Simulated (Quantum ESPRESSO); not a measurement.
# LiTaO3 under changes of volume

One of the cells (10.569 Å³/atom); the others are scaled copies at fixed shape and fractional positions:

```
Ta O Li
1.0
     2.57700    1.48783    4.59433
    -2.57700    1.48783    4.59433
     0.00000   -2.97566    4.59433
Ta O Li
2 6 2
Direct
  0.49910 0.49910 0.49910
  0.99910 0.99910 0.99910
  0.13630 0.77357 0.38073
  0.77357 0.38073 0.13630
  0.38073 0.13630 0.77357
  0.88073 0.27357 0.63630
  0.63630 0.88073 0.27357
  0.27357 0.63630 0.88073
  0.21920 0.21920 0.21920
  0.71920 0.71920 0.71920
```

* Program: Quantum ESPRESSO 7.5
* Functional: PBE
* Potentials or basis: SSSP 1.3 efficiency PBE
* Cutoff: 748 eV
* Density cutoff: 5987 eV
* k mesh: 6 × 6 × 6
* Occupations: fermi-dirac, width 0.05 eV
* Spin: no spin polarisation

```csv
volume (Å³/atom),energy over the lowest point (meV/atom),pressure (GPa),gap on the mesh (eV)
9.935,?,?,?
10.146,32.82,16.2,4.09
10.358,15.00,10.5,4.00
10.569,4.30,5.4,3.91
10.781,0.00,0.8,3.82
10.992,1.48,-3.4,3.73
11.203,8.16,-7.1,3.65
```

Question: What does the run at 9.935 Å³/atom give?

Answer: Energy over the lowest point 58.55 meV/atom; pressure 22.5 GPa; gap on the mesh 4.18 eV.

Worked out: A Birch-Murnaghan fit of order 3 (a polynomial in V^(-2/3)) to the other rows has its minimum at 10.83 Å³/atom with B0 = V·E''(V) = 219 GPa and B' = 4.2 at fixed shape and positions, which overstates the stiffness. It gives 58.40 meV/atom at 9.935 Å³/atom, against the run's 58.55, and -dE/dV = 22.6 GPa, against 22.5. A straight line through the other rows of the gap, of slope -4.47 eV per unit of ln V, extrapolates to 4.19 eV, against the run's 4.18.

Energies are extrapolated to zero smearing.

Caveats: spin-orbit coupling is left out, which moves the levels of the heavy elements.

A mesh can miss the band edges.

Timing: 7 timed runs behind this (PBE single point; inputs of 10 atoms) took 54 to 76 s of wall time each (median 65 s), on 2 MPI ranks of Intel Xeon 6975P-C (Granite Rapids). Launch command: `OMP_NUM_THREADS=1 mpirun -n 2 pw.x -nk 2 -in pw.in > pw.out`. The hosts were shared with other jobs, which can slow a run.
